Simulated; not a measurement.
**Is this Sc2InNi2 structure a true minimum?**

It was relaxed at this level from a Materials Project cell.

Computed with an electronic-structure code, DFT PBE, scalar-relativistic, plane waves, PAW. Plane waves to 420 eV, a k mesh through Γ of 6×6×12 on the computed 10-atom cell and Gaussian smearing (0.10 eV); no spin polarisation.

The cell below (10 atoms, space group P4/mbm (No. 127)) is relaxed within its symmetry.

```yaml
crystal:
  lattice:
    - [7.20644, 0.00000, 0.00000]
    - [0.00000, 7.20644, 0.00000]
    - [0.00000, 0.00000, 3.32411]
  atoms:
    - { symbol: Sc, position: [0.17009, 0.67009, 0.50000] }
    - { symbol: Sc, position: [0.32991, 0.17009, 0.50000] }
    - { symbol: Sc, position: [0.67009, 0.82991, 0.50000] }
    - { symbol: Sc, position: [0.82991, 0.32991, 0.50000] }
    - { symbol: In, position: [0.00000, 0.00000, 0.00000] }
    - { symbol: In, position: [0.50000, 0.50000, 0.00000] }
    - { symbol: Ni, position: [0.37688, 0.87688, 0.00000] }
    - { symbol: Ni, position: [0.12312, 0.37688, 0.00000] }
    - { symbol: Ni, position: [0.87688, 0.62312, 0.00000] }
    - { symbol: Ni, position: [0.62312, 0.12312, 0.00000] }
```

For the test it was strained at random (σ = 1.5 % a component), the atoms were moved at random (σ = 0.05 Å), and all was relaxed again on a coarse 6×4×4 mesh (in the run’s order of axes) with 0.20 eV smearing, with no symmetry imposed.

Trial moments died out on the coarse mesh, so the last step has no spin; another magnetic start might hold.

Task: Is the structure stable against such a distortion?

Result: It returns, within 2 meV/atom of the unmoved cell on that mesh and with the same symmetry when read at 0.1 Å. So it is stable against the distortions that fit this cell and that this random move excites. Modes that don't fit the cell aren't tested.

Wall times with 10 atoms in the input, where recorded: PBE single point (2 runs), 4.5 to 24 s each; PBE cell relaxation (2 runs), 93 s to 1.7 min each. They ran on 4 threads of AMD EPYC 7R43 (Zen 3). Launch command: `dft run input.yaml --threads 4 --pin off --max-ram 8192MiB --backend cpu --events-out ev --progress --plain --runs-dir out`. The times give a sense of scale, and aren't a controlled comparison. The hosts were shared, and the program was a development build.
